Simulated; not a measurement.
# ZrN: energy along a strain

ZrN, P6_3/mmc, a = 3.193 Å, c = 5.494 Å. This isn't the usual stable structure of the compound. The program: PBE, PAW, 420 eV, Γ-centred 18×18×10 mesh on 4 atoms, Gaussian smearing 0.15 eV; no spin polarisation. Cell vectors (Å): 3.193 0.000 0.000; -1.596 2.765 0.000; 0.000 0.000 5.494. The cell is strained by x per cent times the pattern (0 0 0 0 0 1) in the order xx yy zz yz xz xy (engineering shears), with fractional coordinates held. y is the free energy over the start, V0 = 12.125 Å³/atom. Symmetry makes y even in x.

```
x (%) y (meV/atom)
-2.00             ?
-1.00          0.63
 0.00          0.00
 0.25          0.04
 0.50          0.16
 0.75          0.35
 1.25          1.00
 1.50          1.44
 1.75          1.96
```

**Question.** Fit y = c2 x² + c4 x⁴ to the other rows, get the stiffness along the pattern, and predict the missing energy.

**Answer.** Least squares on the rows shown. y = 0.6323 x² + 0.002767 x⁴. The clamped-ion stiffness p·C·p = 2 × 6.323 eV × 160.2 / 12.125 Å³ = 167 GPa, which is C66 in these axes. At x = -2.00 the fit asked for gives 2.57 meV/atom. The run gave 2.56 meV/atom, so the fit is 0.01 meV/atom too high, a small miss on the scale of the series.

Cost: 9 runs of about 2.1 core-minutes in all, on AMD EPYC 9R45 (Zen 5) (shared hosts).